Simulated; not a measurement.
Structure: Al2O3 (R3m) from a database of computed structures, at its r2SCAN minimum. Space group R3m (No. 160), trigonal; a = 3.003 Å, c = 17.340 Å in the conventional setting, 9.03 Å³ an atom. Al has 6 O at 1.96–1.98 Å; Al has 5 O at 1.73–1.96 Å; O has 3 Al at 1.73 Å; O has 4 Al at 1.93–1.98 Å; O has 4 Al at 1.96 Å.

```cif
data_structure
_symmetry_space_group_name_H-M 'P 1'
_symmetry_Int_Tables_number 1
_cell_length_a 6.0343
_cell_length_b 6.0343
_cell_length_c 6.0343
_cell_angle_alpha 28.813
_cell_angle_beta 28.813
_cell_angle_gamma 28.813
_cell_volume 45.13
loop_
_atom_site_label
_atom_site_type_symbol
_atom_site_fract_x
_atom_site_fract_y
_atom_site_fract_z
_atom_site_occupancy
Al1 Al 0.80695 0.80695 0.80695 1
Al2 Al 0.30669 0.30669 0.30669 1
O1 O 0.97194 0.97194 0.97194 1
O2 O 0.41787 0.41787 0.41787 1
O3 O 0.19355 0.19355 0.19355 1
```

The questions ask for values computed with an electronic-structure code on this geometry. Calculated for a static, non-magnetic cell.

Given (10×10×10 mesh): With PBE the gap is 4.28 eV and direct, at Γ.

Question: Estimate the gap with r2SCAN on 10×10×10.

Answer: With r2SCAN the gap is 5.07 eV and direct, at Γ. The gap differs by +0.79 eV from PBE's.

Question: How does the gap change from PBE to HSE06 (6×6×6)?

Answer: The HSE06 gap is direct at Γ: 6.04 eV. The gap differs by +1.76 eV from PBE's.

Question: Estimate the gap with PBE0 on 6×6×6.

Answer: With PBE0 the gap is 6.78 eV and direct, at Γ. The gap differs by +2.50 eV from PBE's.

Question: What are ε∞ and the Born charges with r2SCAN?

Answer: The electronic dielectric tensor ε∞ is 3.10 along x and y, 2.98 along z. Born charges, averaged over directions: Al +2.86 to +2.96, O -1.97 to -1.88 e.

Question: What do these levels agree on?

Answer: r2SCAN covers 45 % of the step from PBE to HSE06, while HSE06 needs about 7 times r2SCAN's rough cost (on a coarser mesh). All these functionals give a gap of the same kind, direct.

Time and hardware: 7 timed runs behind this (inputs of 5 atoms) took 1.6 to 55 s of wall time each (median 8.7 s), on 4 threads of Intel Xeon 6975P-C (Granite Rapids). Among them: PBE band structure, 1.6 s; r2SCAN single point, 3 s; PBE relaxation, 4.3 s; r2SCAN relaxation, 8.7 s; HSE06 single point, 20 s; PBE0 single point, 22 s. Launch command: `dft run input.yaml --threads 4 --pin off --max-ram 6451MiB --backend cpu --events-out ev --progress --plain --runs-dir out`. Each time covers all that its run computed. The hosts were shared, so the times are rough. The program was a development build.
